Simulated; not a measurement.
# SCF log, VH₂

VH₂ is taken as a measured crystal structure (space group Fm-3m, primitive cell doubled), 6 atoms in the cell. Source: COD entry 1538936, which need not be the ambient phase.

All numbers below come from an electronic-structure code, DFT, PBE, PAW, plane waves, scalar-relativistic.

Input file:

```yaml
crystal:
  lattice:
    - [0.0, 2.1355, 2.1355]
    - [4.271, 0.0, 4.271]
    - [2.1355, 2.1355, 0.0]
  atoms:
    - { symbol: V, position: [0.0, 0.0, 0.0] }
    - { symbol: V, position: [0.0, 0.5, 0.0] }
    - { symbol: H, position: [0.25, 0.125, 0.25] }
    - { symbol: H, position: [0.25, 0.625, 0.25] }
    - { symbol: H, position: [0.75, 0.375, 0.75] }
    - { symbol: H, position: [0.75, 0.875, 0.75] }
hamiltonian:
  xc: pbe
  pseudopotentials: { kind: paw }
basis:
  ecutwfc: 420
kpoints:
  mp_grid: { grid: [7, 4, 7] }
scf:
  occupations: { method: fermi_dirac, width: 0.1 }
  lower_state_search: "off"
output:
  forces: true
  stress: true
magnetization:
  spin_polarized: true
```

What the program printed (shortened):

```
Warning: crystal.symmetry: narrowed to the stabiliser of the k-point mesh — unitary ops 24 → 8; excluded 16 operations that carry a point of the 7×4×7 mesh (shift [0, 0, 0]) off the mesh (the run samples exactly the mesh kpoints.mp_grid names, as under crystal.symmetry.detect: false, and its converged state has the mesh's symmetry, not the crystal's; [...]
band count auto-derived: 24 (N_el = 30.0; filled up to band 15; 21 by the electrons, moments and atoms)
Pseudopotentials: kind: paw
Pseudopotential: V, paw, valence charge 13, recommended cutoff 420 eV (normal), V.paw
Pseudopotential: H, paw, valence charge 1, recommended cutoff 420 eV (normal), H.paw
Functional definition: PBE
Crystal: 6 atoms, lattice volume = 38.955 Å³
Basis set: ecut = 420 eV, 731 PW (Γ), exchange–correlation on 48×90×48 points (8 copies of the dense FFT grid, shifted against one another)
Bands: 24, of which v1, the nominal top of the filled ones, is band 15 counted from 1 (14 counted from 0)
Symmetry: 8 space group operations
k-points: 60 of 196
Non-local potential: V, projectors of the file, l = 0: 3, l = 1: 2, l = 2: 3, l = 3: 1
Non-local potential: H, projectors of the file, l = 0: 2, l = 1: 1
Initial density: superposition of atomic densities (chi_scale 0.1, normalization cell, long waves kept (reshape's long-wave potential 0.00 eV rms))
Initial wavefunctions: pseudopotential atomic-orbital guess
Functional: x = pbe(κ = 0.804, μ = 0.2195149727645171), c = pbe(β = 0.06672455060314922)
SCF iter   1: F=—  HF=-5890.929256 eV  |F-HF|=—  |Δ(HF+E_count)|=         —  Δρ=5.71e-2 (↑5.71e-2 ↓5.71e-2)  dr2=4.51e0  dr2_m=0.00e0  M=0.000 μB ∫|m|=0.000 μB  β_m=0.30  ethr=3.10e-3  ⟨swp⟩=4.4  Hψ=5041  notcnv=0
preconditioner: auto → Kerker (q_TF=auto, 2.612 Å⁻¹)  [metal: Δε(μ)=0.049 eV  Ē_g=8.498 eV  σ=0.100 eV  W_gap=0.12  n_scr=16 (ndim 8)  ℏωp=22.3 eV  f_vac=0.000  D(μ)=2.76/eV (n_scr^D=28)]
spin=Collinear: Kerker preconditioning applied to the charge; magnetization (m = ρ↑ − ρ↓) channel mixes plain (no charge-response kernel on spin).
SCF iter   2: F=—  HF=-5889.983494 eV  |F-HF|=—  |Δ(HF+E_count)|=   9.46e-1  Δρ=3.16e-2 (↑3.16e-2 ↓3.16e-2)  dr2=1.39e0  dr2_m=0.00e0  M=0.000 μB ∫|m|=0.000 μB  β_m=0.46  ethr=3.10e-3  ⟨swp⟩=2.8  Hψ=3113  notcnv=0  defer=8
SCF iter   3: F=—  HF=-5886.432856 eV  |F-HF|=—  |Δ(HF+E_count)|=    3.55e0  Δρ=1.47e-1 (↑1.47e-1 ↓1.19e-1)  dr2=4.21e-1  dr2_m=6.23e0  M=4.539 μB ∫|m|=4.539 μB  ethr=3.10e-3  ⟨swp⟩=2.1  Hψ=2365  notcnv=0  defer=8
Mixer restart at iter 3: flushing history
SCF iter   4: F=—  HF=-5889.032096 eV  |F-HF|=—  |Δ(HF+E_count)|=         —  Δρ=4.64e-2 (↑3.09e-2 ↓4.64e-2)  dr2=1.80e-1  dr2_m=4.74e-1  M=2.936 μB ∫|m|=3.071 μB  β_m=0.46  ethr=1.40e-3  ⟨swp⟩=3.8  Hψ=6832  notcnv=0  defer=17
SCF iter   5: F=—  HF=-5889.167466 eV  |F-HF|=—  |Δ(HF+E_count)|=   1.35e-1  Δρ=3.40e-2 (↑3.16e-2 ↓3.40e-2)  dr2=4.63e-2  dr2_m=3.67e-1  M=2.551 μB ∫|m|=2.689 μB  β_m=0.70  ethr=6.02e-4  ⟨swp⟩=2.5  Hψ=5294  notcnv=0  defer=60
SCF iter   6: F=—  HF=-5889.396714 eV  |F-HF|=—  |Δ(HF+E_count)|=   2.29e-1  Δρ=2.32e-2 (↑1.59e-2 ↓2.32e-2)  dr2=2.51e-2  dr2_m=1.33e-1  M=1.709 μB ∫|m|=1.834 μB  β_m=0.67  ethr=1.54e-4  ⟨swp⟩=2.4  Hψ=5254  notcnv=0  defer=60
SCF iter   7: F=—  HF=-5889.529817 eV  |F-HF|=—  |Δ(HF+E_count)|=   1.33e-1  Δρ=1.39e-2 (↑1.39e-2 ↓1.15e-2)  dr2=4.71e-3  dr2_m=5.47e-2  M=0.728 μB ∫|m|=0.811 μB  β_m=0.55  ethr=8.38e-5  ⟨swp⟩=2.5  Hψ=5976  notcnv=0  defer=31
[... 1 iterations left out ...]
SCF iter   9: F=—  HF=-5889.581023 eV  |F-HF|=—  |Δ(HF+E_count)|=   2.29e-3  Δρ=1.14e-3 (↑8.11e-4 ↓1.14e-3)  dr2=2.40e-4  dr2_m=2.85e-4  M=0.045 μB ∫|m|=0.057 μB  β_m=0.89  ethr=6.15e-6  ⟨swp⟩=2.8  Hψ=5126  notcnv=0  defer=30
SCF iter  10: F=—  HF=-5889.581750 eV  |F-HF|=—  |Δ(HF+E_count)|=   7.26e-4  Δρ=5.31e-4 (↑4.49e-4 ↓5.31e-4)  dr2=1.23e-5  dr2_m=8.18e-5  M=0.052 μB ∫|m|=0.054 μB  β_m=0.94  ethr=8.01e-7  ⟨swp⟩=2.0  Hψ=4697  notcnv=0  defer=30
SCF iter  11: F=—  HF=-5889.581961 eV  |F-HF|=—  |Δ(HF+E_count)|=   2.11e-4  Δρ=3.49e-4 (↑3.40e-4 ↓3.49e-4)  dr2=2.26e-5  dr2_m=2.98e-5  M=-0.005 μB ∫|m|=0.009 μB  β_m=0.96  ethr=4.11e-8  ⟨swp⟩=2.8  Hψ=5055  notcnv=0  defer=30
Mixer restart at iter 11: flushing history
SCF iter  12: F=—  HF=-5889.582001 eV  |F-HF|=—  |Δ(HF+E_count)|=         —  Δρ=5.01e-5 (↑5.01e-5 ↓5.01e-5)  dr2=1.27e-6  dr2_m=1.72e-15  M=-0.000 μB ∫|m|=0.000 μB  β_m=0.96  ethr=4.11e-8  ⟨swp⟩=4.7  Hψ=8455  notcnv=0  defer=10
SCF iter  13: F=—  HF=-5889.582001 eV  |F-HF|=—  |Δ(HF+E_count)|=   1.39e-7  Δρ=2.93e-5 (↑2.93e-5 ↓2.93e-5)  dr2=8.83e-7  dr2_m=1.27e-15  M=-0.000 μB ∫|m|=0.000 μB  β_m=0.86  ethr=4.23e-9  ⟨swp⟩=2.0  Hψ=5579  notcnv=0  defer=10
SCF iter  14: F=-5889.582001 eV  HF=-5889.582001 eV  |F-HF|=2.58e-8  |Δ(HF+E_count)|=   2.34e-7  Δρ=6.50e-6 (↑6.50e-6 ↓6.50e-6)  dr2=3.17e-8  dr2_m=6.06e-16  M=0.000 μB ∫|m|=0.000 μB  ethr=3.33e-10  ⟨swp⟩=2.1  Hψ=9626  notcnv=0
SCF 1 converged in 14 iterations: F = -5889.582001 eV  dr2 = 3.17e-8
  greatest PAW one-centre occupation: 1.000 electrons in one spin orbital (limit 2), on the V atom at site 1 (counted from 0), in its partial waves of l = 0
this state was not tested for a lower state beside it, because too few of the mixer's solves of this state at the end of the SCF gave a reading for the test (the SCF was short, the solves that were read can be of a state that the SCF has left, the mixer's history had been emptied shortly before, the bands' solves  [...]
SCF converged after 14 iterations
Magnetization: 0.0000 μB (15.0000 up, 15.0000 down)
Absolute magnetization: 0.0000 μB (∫|ρ↑−ρ↓|, with the PAW one-centre terms)
Spin contamination: 0.0000 ħ² per cell (⟨S²⟩ above its minimum at these occupations)
Per-site moments (μB) at R_I (Å): [(-1.6505e-9, 0.7628), (-1.6505e-9, 0.7628), (-4.7389e-10, 0.7628), (-4.7389e-10, 0.7628), (-4.7389e-10, 0.7628), (-4.7389e-10, 0.7628)]
Free energy (F): -5889.582001 eV
Harris-Foulkes:  -5889.582001 eV  (|F-HF|=2.58e-8)
Internal energy: -5889.477024 eV  (E = F + TS)
E sigma→0 (E₀):  -5889.529513 eV
Entropy (-TS):   -0.104977 eV (-17.496 meV/atom)
Fermi energy:    13.056037 eV
--- Per-component energies (eV) ---
  E_band       = -387.195871
  E_kinetic    = 730.357612
  E_local      = -2179.594488  (includes V_loc(G=0)·N_el)
  E_nonlocal   = -85.412714
  E_hartree    = 963.243019
  E_xc         = -298.495773
  E_vxc        = -379.607786  (∫ρ·V_xc dr)
  E_paw        = -2228.339707  (= ΣΔE_a)
  E_vpaw       = -399.410814  (= ΣTr[D̂ρ^β])
  E_aug_tail   = -0.004622  (compensation charges beyond the density's cutoff)
  E_ewald      = -2791.230351
  E_smearing   = -0.104977  (= −TS)
  E_closure    = 0.000000  (closes the sum)
  Σ components = -5889.582001   (vs F -5889.582001, Δ=0.00e0)
--- Forces (eV/Å), atoms counted from 1 ---
  atom   1  V      0.00000000     0.00000000     0.00000000
  atom   2  V      0.00000000     0.00000000     0.00000000
  atom   3  H      0.00496085    -0.00326646     0.00496085
  atom   4  H      0.00496085    -0.00326646     0.00496085
  atom   5  H     -0.00496085     0.00326646    -0.00496085
  atom   6  H     -0.00496085     0.00326646    -0.00496085
  max |Σ_I F_I| component: 2.60e-18 eV/Å
--- Stress (GPa, compression-positive) ---
       -6.639119      -0.008877      -0.158623
       -0.008876      -6.745569      -0.008876
       -0.158623      -0.008877      -6.639119
  P = ⅓ Tr σ = -6.6746 GPa (-66.746 kbar)
```

The mesh has less symmetry than the lattice, which lowers the symmetry of the run.

The run took 4.6 s on 2 threads of Arm Neoverse V2, with other jobs on the host, peak memory 0.37 GiB.
